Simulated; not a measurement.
BN with a B vacancy, one structure, two calculations

Cell: a supercell of BN (space group P6_3/mmc) built from a computed structure from the Materials Project (it need not be an observed phase), with the ions relaxed around the defect (PBE).

```cif
data_B17N18
_symmetry_space_group_name_H-M 'P-6m2'
_symmetry_Int_Tables_number 187
_cell_length_a 7.5049
_cell_length_b 7.5049
_cell_length_c 7.3693
_cell_angle_alpha 90.000
_cell_angle_beta 90.000
_cell_angle_gamma 120.000
loop_
_atom_site_label
_atom_site_type_symbol
_atom_site_symmetry_multiplicity
_atom_site_Wyckoff_symbol
_atom_site_fract_x
_atom_site_fract_y
_atom_site_fract_z
B1 B 6 m 0.0039 0.3310 0.5000
B5 B 1 d 0.3333 0.6667 0.5000
B7 B 1 f 0.6667 0.3333 0.5000
B9 B 3 j 0.8891 0.1109 0.0000
B10 B 3 j 0.8889 0.4445 0.0000
B13 B 3 j 0.2220 0.4441 0.0000
N18 N 3 k 0.7689 0.8845 0.5000
N19 N 3 k 0.7775 0.2225 0.5000
N23 N 3 k 0.1112 0.5556 0.5000
N27 N 3 j 0.7777 0.8889 0.0000
N28 N 3 j 0.7778 0.2222 0.0000
N32 N 3 j 0.1112 0.5556 0.0000
```

One atom of each set is listed.

First run. Method: Kohn–Sham DFT, PBE, plane waves and PAW, scalar-relativistic, 420 eV cutoff, Γ-centred 3×3×3 k-points, Fermi–Dirac smearing 0.01 eV, cell charge -3.

```json
{"site": "B1", "V_zz (10²¹ V/m²)": "2.65", "η": "0.51"}
{"site": "B5", "V_zz (10²¹ V/m²)": "2.51", "η": "0.00"}
{"site": "B7", "V_zz (10²¹ V/m²)": "2.66", "η": "0.00"}
{"site": "B9", "V_zz (10²¹ V/m²)": "2.41", "η": "0.03"}
{"site": "B10", "V_zz (10²¹ V/m²)": "2.30", "η": "0.00"}
{"site": "B13", "V_zz (10²¹ V/m²)": "2.40", "η": "0.03"}
{"site": "N18", "V_zz (10²¹ V/m²)": "-5.98", "η": "0.72"}
{"site": "N19", "V_zz (10²¹ V/m²)": "0.11", "η": "0.07"}
{"site": "N23", "V_zz (10²¹ V/m²)": "-0.72", "η": "0.55"}
{"site": "N27", "V_zz (10²¹ V/m²)": "-0.83", "η": "0.06"}
{"site": "N28", "V_zz (10²¹ V/m²)": "-0.66", "η": "0.06"}
{"site": "N32", "V_zz (10²¹ V/m²)": "-0.66", "η": "0.01"}
```

Second run. The same atoms and settings, except that the functional is r2SCAN and the cutoff is 500 eV.

Q: What does the second run give?

A: 

```tsv
site	V_zz	η	change of V_zz
B1	2.80	0.53	+0.15
B5	2.65	0.00	+0.14
B7	2.81	0.00	+0.15
B9	2.70	0.03	+0.29
B10	2.55	0.00	+0.25
B13	2.70	0.03	+0.30
N18	-7.13	0.68	-1.15
N19	-0.18	0.34	–
N23	-1.02	0.59	-0.30
N27	-1.06	0.06	-0.23
N28	-0.81	0.06	-0.15
N32	-0.82	0.01	-0.16
```

The largest change of V_zz along a kept axis is on N18, from -5.98 to -7.13. In per cent, |V_zz| changes by +5 to +13 on B, +19 on N (all sites that start above 2). On N19 the largest principal value lies along another axis in the second run, so the two V_zz can't be compared directly.

The run isn't spin-polarised, and a state with spin may lie lower. The defect repeats with the cell of 35 atoms, so it feels its images: sites between two images don't show the values beside a lone defect, and zeros or small values of η there can come from the images' arrangement. B and N carry a gradient in the pure host already, so the values there aren't the defect's effect alone. The relaxation keeps the symmetry of the vacancy's site, so distortions that break it, Jahn–Teller ones too, aren't explored. A uniform background compensates the cell's charge. The defect cell has no gap above 0.1 eV on its mesh, so the values can hang on the smearing and the k-mesh.

Timing: of two timed runs behind this (inputs of 35 atoms), the shorter took 72 s of wall time and the longer 99 s, on one thread of Arm Neoverse V2. Launch command: `dft run input.yaml --threads 1 --pin off --max-ram 3072MiB --backend cpu --events-out ev --progress --plain --runs-dir out`. The machines were shared with other jobs. The program was a development build.
